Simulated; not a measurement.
MnRh (P4/mmm); start Mn1↑ Mn2↓.

```xyz
4
Lattice="2.7789 2.7789 0.0000 0.0000 0.0000 3.5600 2.7789 -2.7789 0.0000" Properties=species:S:1:pos:R:3 pbc="T T T"
Mn    0.0000    0.0000    0.0000
Mn    2.7789    0.0000    0.0000
Rh    1.3895    1.3895    1.7800
Rh    1.3895   -1.3895    1.7800
```

The source of the geometry is a structure as deposited in COD, repeated to hold the magnetic orders; atoms and cell stay fixed.

Functional, mesh and filling: PBE, 8×9×8 k mesh, Fermi–Dirac smearing of 0.05 eV. PAW means the program on its default frozen-core files. Site moments are integrated in spheres about the atoms. Start moments (μB): Mn1 4, Mn2 -4.

The self-consistent cycle went as follows.

| iteration | Harris–Foulkes energy less the last (meV) | density residual (eV) | M (μB) | ∫|m| (μB) |
| --- | --- | --- | --- | --- |
| 1 | -2464.472 | 2.6e+01 | 0.0000 | 6.6183 |
| 2 | -463.218 | 3.4e+00 | 0.0000 | 7.1909 |
| 3 | -43.608 | 6.7e-01 | 0.0000 | 7.2064 |
| 4 | 13.838 | 1.7e-01 | 0.0000 | 7.2159 |
| 5 | 7.627 | 9.4e-03 | 0.0000 | 7.1636 |
| 6 | 0.049 | 4.2e-03 | 0.0002 | 7.0872 |
| 7 | 0.000 | 5.7e-04 | -0.0015 | 7.0765 |
| 8 | -0.069 | 1.2e-03 | 0.0031 | 7.0715 |
| 9 | 0.001 | 9.3e-05 | 0.0005 | 7.0691 |
| 10 | 0.000 | 8.1e-06 | 0.0001 | 7.0668 |
| 11 | 0.000 | 1.7e-06 | 0.0000 | 7.0656 |
| 12 | 0.000 | 2.9e-08 | 0.0000 | 7.0654 |

Site moments (μB): Mn1 3.18, Mn2 -3.18, Rh3 0.00, Rh4 0.00. Cell moment 0.00 μB.

The runs typed with the search for lower states off end where their start leads. None of this fixes the real material's magnetic order: only patterns that fit the cell were computed, at zero temperature, with a functional that can overstate moments.

The run behind this (4 atoms in its input) needed 27 s of wall time on 2 threads of AMD EPYC 7R43 (Zen 3), with a peak memory of 0.58 GiB. Launch command: `dft run input.yaml --threads 2 --pin off --max-ram 6144MiB --backend cpu --events-out ev --progress --plain --runs-dir out`. The host was shared with other jobs. The program was a development build.
